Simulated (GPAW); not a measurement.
## ZnS (Wurtzite-2H) in GPAW: the effect of target pressure

ZnS (Wurtzite-2H):

```
Zn S
1.0
     3.81100    0.00000    0.00000
    -1.90550    3.30042    0.00000
     0.00000    0.00000    6.23400
Zn S
2 2
Direct
  0.66667 0.33333 0.50000
  0.33333 0.66667 0.00000
  0.66667 0.33333 0.88500
  0.33333 0.66667 0.38500
```

Alike in all runs:

| Quantity | Value |
| --- | --- |
| Program | GPAW 26.7.0 |
| Task | relaxation of cell and atoms |
| Functional | PBEsol |
| Potentials or basis | PAW data sets generated in the run's folder for this functional |
| Cutoff | 600 eV |
| Basis | pw |
| k mesh | 5 × 5 × 3 |
| Occupations | fermi-dirac, width 0.05 eV |
| Spin | no spin polarisation |

Each run relaxes the cell or the atoms first.

| target pressure | target pressure | relaxed volume (Å³/atom) | gap on the mesh (eV) |
| --- | --- | --- | --- |
| 0 GPa | - | 19.21 | 2.16 |
| 2 GPa | 2 GPa | ? | ? |
| 5 GPa | 5 GPa | 18.20 | 2.39 |
| 10 GPa | 10 GPa | 17.39 | 2.59 |
| 20 GPa | 20 GPa | 16.17 | 2.91 |
| 30 GPa | 30 GPa | 15.28 | 2.97 |

Problem. What does the run with target pressure 2 GPa give?

Solution. Relaxed volume 18.78 Å³/atom; gap on the mesh 2.25 eV.

Worked out: In Murnaghan's law V^(-B') rises as a straight line in P. The other rows fit best with B' = 3.7, V0 = 19.21 Å³/atom and B0 = 83 GPa, which gives 18.77 Å³/atom at 2 GPa, against the run's 18.78. A parabola through the other rows of the gap on the mesh, of slope 0.0516 eV per GPa there, gives 2.25 eV, against the run's 2.25.

Caveats: the real-space grid changes only in steps as the cell moves; the volume moved by over 15 % at a fixed basis, so the end points are rough (some runs); an odd mesh through Γ misses points on the zone boundary, where band edges often lie (some runs).

Timing: 6 timed runs behind this (PBEsol cell relaxation; inputs of 4 atoms) took 3.1 to 3.8 min of wall time each (median 3.6 min), on one thread of Arm Neoverse V1. The hosts were shared, so the times are rough.
